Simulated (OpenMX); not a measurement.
# SiO2 (I4_122) in OpenMX: notebook

One crystal, SiO2, is run at these levels: LDA; tasks: band structure, single point, equation of state.

Everything below comes from runs of OpenMX 3.8.5. Logs are shortened: lines on timing, memory, paths and dates and some standing lists are left out, and cuts for length are marked.

### Step 1. The crystal as given

It takes space group I4_122 (No. 98, tetragonal). The conventional cell has a = 5.676 Å, b = 5.676 Å, c = 11.320 Å, α = 90.00°, β = 90.00°, γ = 90.00°. Around Si (site symmetry 2) lie 4 O at 1.63 to 1.64 Å. O (site symmetry 2) is surrounded by 2 Si at 1.63 Å. Around O (site symmetry 2) lie 2 Si at 1.64 Å.

The cell comes from a database or a generator and needn't be the stable form of this composition.

### Step 2. Band structure, LDA

SiO2.dat

```
System.CurrrentDirectory             ./
System.Name                          SiO2
DATA.PATH                            ./DFT_DATA13
level.of.stdout                      1
level.of.fileout                     1
Species.Number                       2
<Definition.of.Atomic.Species
  Si  Si7.0-s2p2d1           Si_CA13
  O   O6.0-s2p2d1            O_CA13
Definition.of.Atomic.Species>

Atoms.Number                         12
Atoms.SpeciesAndCoordinates.Unit     FRAC
<Atoms.SpeciesAndCoordinates
    1  Si    0.8750000000    0.2636180000    0.8886180000   2.000  2.000
    2  Si    0.0136180000    0.6250000000    0.8886180000   2.000  2.000
    3  Si    0.7363820000    0.1250000000    0.1113820000   2.000  2.000
    4  Si    0.3750000000    0.9863820000    0.1113820000   2.000  2.000
    5  O     0.6337270000    0.1337270000    0.5000000000   3.000  3.000
    6  O     0.4678770000    0.9678770000    0.9357540000   3.000  3.000
    7  O     0.0321230000    0.5321230000    0.0642460000   3.000  3.000
    8  O     0.1162730000    0.1162730000    0.0000000000   3.000  3.000
    9  O     0.8837270000    0.8837270000    0.0000000000   3.000  3.000
   10  O     0.8662730000    0.3662730000    0.5000000000   3.000  3.000
   11  O     0.2821230000    0.7178770000    0.0000000000   3.000  3.000
   12  O     0.7178770000    0.2821230000    0.0000000000   3.000  3.000
Atoms.SpeciesAndCoordinates>

Atoms.UnitVectors.Unit               Ang
<Atoms.UnitVectors
    -2.8378980000    2.8378980000    5.6602100000
     2.8378980000   -2.8378980000    5.6602100000
     2.8378980000    2.8378980000   -5.6602100000
Atoms.UnitVectors>

scf.XcType                           LDA
scf.SpinPolarization                 off
scf.ElectronicTemperature            580.226
scf.energycutoff                     400.0
scf.maxIter                          100
scf.EigenvalueSolver                 band
scf.Kgrid                            7 7 7
scf.Mixing.Type                      rmm-diisk
scf.Init.Mixing.Weight               0.05
scf.Min.Mixing.Weight                0.001
scf.Max.Mixing.Weight                0.3
scf.Mixing.History                   25
scf.Mixing.StartPulay                8
scf.criterion                        1.0e-8
scf.stress.tensor                    on
MD.Type                              nomd
Band.dispersion                      on
Band.Nkpath                          11
<Band.kpath
   12   0.000000  0.000000  0.000000    0.000000  0.000000  0.500000  G X
    4   0.000000  0.000000  0.500000   -0.125689  0.125689  0.500000  X Y
    6  -0.125689  0.125689  0.500000   -0.312845  0.312845  0.312845  Y S
   11  -0.312845  0.312845  0.312845    0.000000  0.000000  0.000000  S G
    9   0.000000  0.000000  0.000000    0.500000  0.500000 -0.500000  G Z
    6   0.500000  0.500000 -0.500000    0.312845  0.687155 -0.312845  Z S1
    5   0.312845  0.687155 -0.312845    0.000000  0.500000  0.000000  S1 N
    9   0.000000  0.500000  0.000000    0.250000  0.250000  0.250000  N P
    5   0.250000  0.250000  0.250000    0.500000  0.500000 -0.125689  P Y1
    9   0.500000  0.500000 -0.125689    0.500000  0.500000 -0.500000  Y1 Z
    4   0.000000  0.000000  0.500000    0.250000  0.250000  0.250000  X P
Band.kpath>
```

Potentials or basis: OpenMX 2013 LDA set, Si7.0-s2p2d1, O6.0-s2p2d1, grid cutoff 400 Ry.

The run is started by

```bash
openmx SiO2.dat -nt 1 > SiO2.std
```

SiO2.out:

```text
Required cutoff energy (Ryd) for 3D-grids = 400.0000
      Used cutoff energy (Ryd) for 3D-grids = 386.4913, 386.4913, 395.3311
  Num. of grids of a-, b-, and c-axes = 60, 60, 48

  Num.Grid1.    60
  Num.Grid2.    60
  Num.Grid3.    48

  Cell_Volume =   1230.502801587900 (Bohr^3)
  GridVol     =      0.007120965287 (Bohr^3)
  Cell vectors (bohr) of the grid cell (gtv)
    gtv_a = -0.089380826726,  0.089380826726,  0.178270765630
    gtv_b =  0.089380826726, -0.089380826726,  0.178270765630
    gtv_c =  0.111726033407,  0.111726033407, -0.222838457038
    |gtv_a| =  0.218536793814
    |gtv_b| =  0.218536793814
    |gtv_c| =  0.273170992268

***********************************************************

***********************************************************
                  SCF history at MD= 1
***********************************************************

   SCF=   1  NormRD=  1.000000000000  Uele= -38.782851634978
   SCF=   2  NormRD=  4.918214077238  Uele= -38.109775781537
   SCF=   3  NormRD=  4.897657491454  Uele= -38.088058791856
   SCF=   4  NormRD=  2.498431845423  Uele= -35.558417393695
   SCF=   5  NormRD=  1.247329852704  Uele= -34.206473864946
   SCF=   6  NormRD=  0.842973612421  Uele= -33.886636252146
   SCF=   7  NormRD=  0.603471206227  Uele= -33.855913204383
   SCF=   8  NormRD=  0.429243600890  Uele= -33.891394766096
   SCF=   9  NormRD=  0.031056752002  Uele= -34.073259216601
   SCF=  10  NormRD=  0.006846317302  Uele= -34.047292645788
   SCF=  11  NormRD=  0.001990705511  Uele= -34.047789256953
   SCF=  12  NormRD=  0.000333139006  Uele= -34.047942627202
   SCF=  13  NormRD=  0.000086898359  Uele= -34.048004770963
   SCF=  14  NormRD=  0.000005695584  Uele= -34.048020844253
   SCF=  15  NormRD=  0.000001268816  Uele= -34.048019267548
   SCF=  16  NormRD=  0.000000170820  Uele= -34.048020410668
   SCF=  17  NormRD=  0.000000205788  Uele= -34.048020285780
   SCF=  18  NormRD=  0.000000015919  Uele= -34.048020266905
   SCF=  19  NormRD=  0.000000006478  Uele= -34.048020272113

***********************************************************
        Total energy (Hartree) at MD = 1
***********************************************************

  Uele.        -34.048020272113

  Ukin.        101.871820236700
  UH0.       -1747.625523874615
  UH1.           0.436338286625
  Una.        -123.637035992606
[... 182 lines left out ...]
                    Up spin      Down spin     Sum           Diff
      1   Si      1.491065891  1.491065891   2.982131782   0.000000000
      2   Si      1.491050855  1.491050855   2.982101710   0.000000000
      3   Si      1.491065875  1.491065875   2.982131751   0.000000000
      4   Si      1.491050841  1.491050841   2.982101683   0.000000000
      5    O      3.251527506  3.251527506   6.503055013   0.000000000
      6    O      3.257390276  3.257390276   6.514780553   0.000000000
      7    O      3.257390271  3.257390271   6.514780542   0.000000000
      8    O      3.251533772  3.251533772   6.503067544   0.000000000
      9    O      3.251533772  3.251533772   6.503067545   0.000000000
     10    O      3.251527507  3.251527507   6.503055014   0.000000000
     11    O      3.257428837  3.257428837   6.514857675   0.000000000
     12    O      3.257434595  3.257434595   6.514869189   0.000000000

 Sum of MulP: up   =    32.00000 down          =    32.00000
              total=    64.00000 ideal(neutral)=    64.00000

  Decomposed Mulliken populations

    1   Si          Up spin      Down spin     Sum           Diff
            multiple
  s           0    0.294807186  0.294807186   0.589614373   0.000000000
   sum over m      0.294807186  0.294807186   0.589614373   0.000000000
  s           1    0.048694021  0.048694021   0.097388042   0.000000000
   sum over m      0.048694021  0.048694021   0.097388042   0.000000000
   sum over m+mul  0.343501207  0.343501207   0.687002415   0.000000000
  px          0    0.200082788  0.200082788   0.400165576   0.000000000
  py          0    0.186760188  0.186760188   0.373520376   0.000000000
  pz          0    0.192633939  0.192633939   0.385267878   0.000000000
   sum over m      0.579476915  0.579476915   1.158953830   0.000000000
  px          1    0.031732499  0.031732499   0.063464999   0.000000000
  py          1    0.039727435  0.039727435   0.079454871   0.000000000
  pz          1    0.041641094  0.041641094   0.083282188   0.000000000
   sum over m      0.113101029  0.113101029   0.226202057   0.000000000
   sum over m+mul  0.692577944  0.692577944   1.385155887   0.000000000
[... 258 lines left out ...]
   sum over m      2.412797754  2.412797754   4.825595507   0.000000000
  px          1    0.001805013  0.001805013   0.003610026   0.000000000
  py          1    0.001805012  0.001805012   0.003610025   0.000000000
  pz          1   -0.010030682 -0.010030682  -0.020061364   0.000000000
   sum over m     -0.006420656 -0.006420656  -0.012841313   0.000000000
   sum over m+mul  2.406377097  2.406377097   4.812754194   0.000000000
  d3z^2-r^2   0    0.000812314  0.000812314   0.001624627   0.000000000
  dx^2-y^2    0    0.001337734  0.001337734   0.002675468   0.000000000
  dxy         0    0.001402015  0.001402015   0.002804030   0.000000000
  dxz         0    0.001460718  0.001460718   0.002921437   0.000000000
  dyz         0    0.001460718  0.001460718   0.002921436   0.000000000
   sum over m      0.006473499  0.006473499   0.012946998   0.000000000
   sum over m+mul  0.006473499  0.006473499   0.012946998   0.000000000

***********************************************************
       xyz-coordinates (Ang) and forces (Hartree/Bohr)
***********************************************************

<coordinates.forces
  12
    1    Si     0.78677   4.25685   1.41505  -0.000638458769 -0.000006411073 -0.000002509574
    2    Si     4.25685   0.78677  -1.41505  -0.000004368955 -0.000640831787  0.000010127138
    3    Si    -1.41895   2.05113   4.24516   0.000006414740  0.000638453145  0.000002508606
    4    Si     2.05113  -1.41895   7.07526   0.000640827692  0.000004372619 -0.000010126163
    5     O     0.00000   2.83790   1.51385  -0.000017357529 -0.000040212426  0.001797977325
    6     O     4.07452   1.23663   2.83011   0.000085425622  0.000138058880  0.000065595985
    7     O     1.60127  -1.23663   2.83011  -0.000138055507 -0.000085421984 -0.000065595811
    8     O    -0.00000   0.00000   1.31626   0.000024586816  0.000049051752 -0.001800974638
    9     O    -0.00000   0.00000  10.00416  -0.000049059367 -0.000024582211  0.001800974027
   10     O     0.00000   2.83790   4.14636   0.000040212400  0.000017358329 -0.001797976724
   11     O     1.23663  -1.23663   5.66021   0.000009619717 -0.000009620804  0.000000001604
   12     O    -1.23663   1.23663   5.66021  -0.000033475873  0.000033474566 -0.000000001784
coordinates.forces>

***********************************************************
       Fractional coordinates of the final structure
***********************************************************

     1     Si     0.87500000000000   0.26361800000000   0.88861800000000
     2     Si     0.01361800000000   0.62500000000000   0.88861800000000
     3     Si     0.73638200000000   0.12500000000000   0.11138200000000
     4     Si     0.37500000000000   0.98638200000000   0.11138200000000
     5      O     0.63372700000000   0.13372700000000   0.50000000000000
     6      O     0.46787700000000   0.96787700000000   0.93575400000000
     7      O     0.03212300000000   0.53212300000000   0.06424600000000
     8      O     0.11627300000000   0.11627300000000   0.00000000000000
     9      O     0.88372700000000   0.88372700000000   0.00000000000000
    10      O     0.86627300000000   0.36627300000000   0.50000000000000
    11      O     0.28212300000000   0.71787700000000  -0.00000000000000
    12      O     0.71787700000000   0.28212300000000   0.00000000000000
```

It took 5.8 min on 1 thread of Arm Neoverse V2, shared host; peak memory 1.1 GiB.

What came out:

| Quantity | Value |
| --- | --- |
| Free energy | -4006.5983 eV |
| Pressure | -2.7 GPa |
| Largest force | 0.093 eV/Å |
| Band gap on the k mesh | 5.16 eV, direct |
| Band gap along the path | 5.16 eV, direct |
| Mulliken charges | Si +1.02; O -0.50, -0.51 e |

Forces in eV/Å, atoms in the order of the input:
```
Si  -0.033  0.000  0.000
Si   0.000 -0.033  0.001
Si   0.000  0.033  0.000
Si   0.033  0.000 -0.001
O   -0.001 -0.002  0.092
O    0.004  0.007  0.003
O   -0.007 -0.004 -0.003
O    0.001  0.003 -0.093
O   -0.003 -0.001  0.093
O    0.002  0.001 -0.092
O    0.000  0.000  0.000
O   -0.002  0.002  0.000
```

Levels at the corners of the path, in eV from the valence-band top:
```tsv
point	band 29	band 30	band 31	band 32	band 33	band 34	band 35	band 36
Γ	-0.64	-0.64	-0.23	0.00	5.16	7.07	7.10	9.26
X	-1.15	-1.10	-0.40	-0.07	6.83	8.30	8.78	8.96
Y	-1.04	-0.86	-0.41	-0.11	6.99	8.11	8.21	8.24
S	-0.64	-0.50	-0.48	-0.27	6.80	7.24	7.72	8.04
Γ	-0.64	-0.64	-0.23	0.00	5.16	7.07	7.10	9.26
Z	-0.77	-0.43	-0.40	-0.40	6.66	6.66	7.89	7.89
S1	-0.64	-0.50	-0.48	-0.27	6.80	7.24	7.72	8.04
N	-0.65	-0.49	-0.46	-0.26	6.67	7.24	7.48	8.68
P	-1.16	-1.16	-0.21	-0.20	7.51	7.51	8.53	8.53
Y1	-1.04	-0.86	-0.41	-0.11	6.99	8.11	8.21	8.24
Z|X	-0.77	-0.43	-0.40	-0.40	6.66	6.66	7.89	7.89
P	-1.16	-1.16	-0.21	-0.20	7.51	7.51	8.53	8.53
```

Caveat: Mulliken charges move with the basis; the basis of atomic orbitals isn't converged, which shifts pressures, moduli and gaps.

(Part 1 of 2 ends here.)
